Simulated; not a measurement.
# Calculated 33S NMR of the central transition for ZnIn2S4

Cell: a Materials Project structure (computed, not necessarily an observed phase), atoms as given.

Space group P6_3mc (No. 186); a = 3.9248, c = 25.3096 Å, γ = 120.00°.

```csv
site,Wyckoff,site symmetry,x,y,z
Zn,2a,3m.,0.0000,0.0000,0.4119
In3,2b,3m.,0.3333,0.6667,0.0974
In5,2b,3m.,0.6667,0.3333,0.2556
S7,2b,3m.,0.6667,0.3333,0.4317
S9,2b,3m.,0.3333,0.6667,0.1944
S10,2a,3m.,0.0000,0.0000,0.3051
S11,2a,3m.,0.0000,0.0000,0.5545
```

One atom of each set is listed.

Level of theory: DFT, PBE, plane waves and PAW (field gradients read without the response of the frozen cores, which leaves them typically 4 to 6 % off), scalar-relativistic, 420 eV cutoff, Γ-centred 8×8×2 k-points, Fermi–Dirac smearing 0.02 eV.

33S has I = 3/2 and Q = -69.40 mb (Pyykkö 2018); at 35.2 T its Larmor frequency is ν₀ = 115.2 MHz. Only the quadrupole interaction is simulated: positions count from each site's isotropic chemical shift, and shift anisotropy, dipolar and J coupling are left out.

Problem. What does the 33S spectrum (static powder) show for each site?

Solution. 

```json
{"site": "S7", "first shell": "3 Zn at 2.32 Å", "C_Q (MHz)": "13.5", "η": "0.00", "P_Q (MHz)": "13.5", "δ_QIS (ppm)": "-341", "breadth (kHz)": "205"}
{"site": "S9", "first shell": "4 In at 2.46–2.74 Å", "C_Q (MHz)": "-15.4", "η": "0.00", "P_Q (MHz)": "15.4", "δ_QIS (ppm)": "-447", "breadth (kHz)": "268"}
{"site": "S10", "first shell": "3 In at 2.59 Å, 1 Zn at 2.70 Å", "C_Q (MHz)": "4.85", "η": "0.00", "P_Q (MHz)": "4.85", "δ_QIS (ppm)": "-44.3", "breadth (kHz)": "26.6"}
{"site": "S11", "first shell": "3 In at 2.51 Å", "C_Q (MHz)": "9.34", "η": "0.00", "P_Q (MHz)": "9.34", "δ_QIS (ppm)": "-164", "breadth (kHz)": "98.7"}
```

δ_QIS = −(ν_Q²/30ν₀²)[I(I+1) − 3/4](1 + η²/3) × 10⁶ ppm with ν_Q = 3|C_Q|/[2I(2I−1)]; it falls as 1/B₀² in ppm, and the breadth as 1/B₀ in kHz.

An axis of threefold or higher order runs through S7, S9, S10 and S11, so V_zz lies along it and η is zero.

Without spin–orbit coupling (the program notes it for In) the gradients can shift by some per cent, and by up to a factor of two, as the program warns. With a gap of 0.12 eV under a smearing of 0.02 eV the band edges are partly filled, so small gradients can hang on the smearing and the k-mesh.

Time and hardware: the run behind this (14 atoms in its input) took 51 s of wall time on one thread of Intel Xeon 6975P-C (Granite Rapids), with a peak memory of 0.74 GiB. Command: `dft run input.yaml --threads 1 --pin off --max-ram 3072MiB --backend cpu --events-out ev --progress --plain --runs-dir out`. The host was shared with other jobs. The program was a development build.
